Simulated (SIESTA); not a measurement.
GeI2, a slab with vacuum:

```xyz
6
Lattice="4.1300 0.0000 0.0000 -2.0650 3.5767 0.0000 0.0000 0.0000 25.1850" Properties=species:S:1:pos:R:3 pbc="T T T"
I     2.0650    1.1922    7.5000
Ge    0.0000    0.0000    9.1975
I     0.0000    2.3845   10.8950
I     2.0650    1.1922   14.2900
Ge    0.0000    0.0000   15.9875
I     0.0000    2.3845   17.6850
```

Base run:

```yaml
Program: SIESTA 5.4.2
Functional: revPBE
Potentials_or_basis: PseudoDojo 0.4 standard (PBE files)
Basis: DZP (energy shift 0.003 Ry; two zetas on semicore shells)
Grid_cutoff: 800 Ry
Energy_shift: 0.003 Ry
k_mesh: 8 × 8 × 1
Occupations: fermi-dirac, width 0.05 eV
Spin: no spin polarisation
```

Its results: band gap on the k mesh 2.13 eV, indirect (least direct gap 2.36 eV); largest force 0.946 eV/Å.

Task: The run is repeated on the same cell with these changes: functional from revPBE to LDA; potentials or basis from PseudoDojo 0.4 standard (PBE files) to PseudoDojo 0.4 standard (LDA files). What comes out?

Result: Band gap on the k mesh 2.00 eV, indirect (least direct gap 2.25 eV); largest force 0.475 eV/Å.

Caveats: spin-orbit coupling is left out, which moves the levels of the heavy elements; the cell's inner coordinates are idealised or old, which leaves forces on the atoms; the basis of atomic orbitals isn't converged, which shifts pressures, moduli and gaps; the potentials were made for another functional, which shifts forces and pressure (some runs).

Not every run made on this cell is shown here.

Wall times with 6 atoms in the input: LDA band structure, 39 s; revPBE band structure, 48 s. They ran on one thread of AMD EPYC 9R45 (Zen 5). Launch command of the longer: `siesta GeI2.fdf > GeI2.out 2>&1`. The times give a sense of scale, and aren't a controlled comparison. The hosts were shared with other jobs.
